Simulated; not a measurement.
Settings and field gradients in LiGaSi2O6

Cell: an entry of the Crystallography Open Database (COD; perhaps a calculated or model structure), its atoms then relaxed with PBE in this cell.

Space group C2/c (No. 15); a = 9.6010, b = 8.8390, c = 5.1030 Å, β = 110.70°.

```
site  Wyckoff  site symmetry       x       y       z
  Li       4e              2  0.5000  0.7443  0.7500
  Ga       4e              2  0.5000  0.3923  0.7500
  Si       8f              1  0.3012  0.0910  0.7544
  O9       8f              1  0.1170  0.0823  0.6415
 O13       8f              1  0.3709  0.2559  0.8528
 O17       8f              1  0.3602  0.0285  0.5129
```

One atom of each set is listed; the run and its k-mesh use a cell of 20 atoms with edges of 6.53, 6.53, 5.10 Å.

Reference run. All values are calculated (DFT, PBE, plane waves and PAW, scalar-relativistic, 420 eV cutoff, Γ-centred 3×3×4 k-points, Fermi–Dirac smearing 0.02 eV), not measured.

It gives V_zz (10²¹ V/m²) O17 8.18 (η 0.34), Ga -5.33 (η 0.46), Si -2.22 (η 0.31), among others. Each of these runs changes the input as listed (caps on SCF iterations aside):

A. scf.mixing.preconditioner: not typed → kerker_dos
B. total_charge: not typed → 4

(1) Which of these changes matter for the gradients?

## Answers

(1) 

```json
{"run": "A", "O17 V_zz (η)": "8.18 (0.34)", "Ga V_zz (η)": "-5.33 (0.46)", "Si V_zz (η)": "-2.22 (0.31)", "largest change of a gradient tensor, all atoms": "0.00", "note": "converged"}
{"run": "B", "O17 V_zz (η)": "-4.90 (0.71)", "Ga V_zz (η)": "-5.77 (0.38)", "Si V_zz (η)": "-2.05 (0.32)", "largest change of a gradient tensor, all atoms": "6.04", "note": "converged; cell charge +4 on a uniform background; no gap left; on O17 the largest value lies along another axis"}
```

Run B moves them most, on O17 (V_zz from 8.18 to -4.90); against its own size the tensor moves most on O13 among sites above 0.3 (by 5.97, V_zz from 7.96 to 3.76). Run B holds a charge that the system can't hold, so its numbers aren't properties of the crystal.

On the reference run: At this cell the PBE pressure is 6 GPa (principal stresses up to 11 GPa in size), so with PBE the cell would grow if it were relaxed. With these PAW files V_zz is typically within 2 to 3 % of all-electron values, but misses above 10 % occur on Li.

Time and hardware: 3 timed runs behind this (inputs of 20 atoms) took 3.8 to 21 s of wall time each, on 4 threads of Intel Xeon 6975P-C (Granite Rapids). Launch command: `dft run input.yaml --threads 4 --pin off --max-ram 8192MiB --backend cpu --events-out ev --progress --plain --runs-dir out`. The hosts were shared, so the times are rough. The program was a development build.
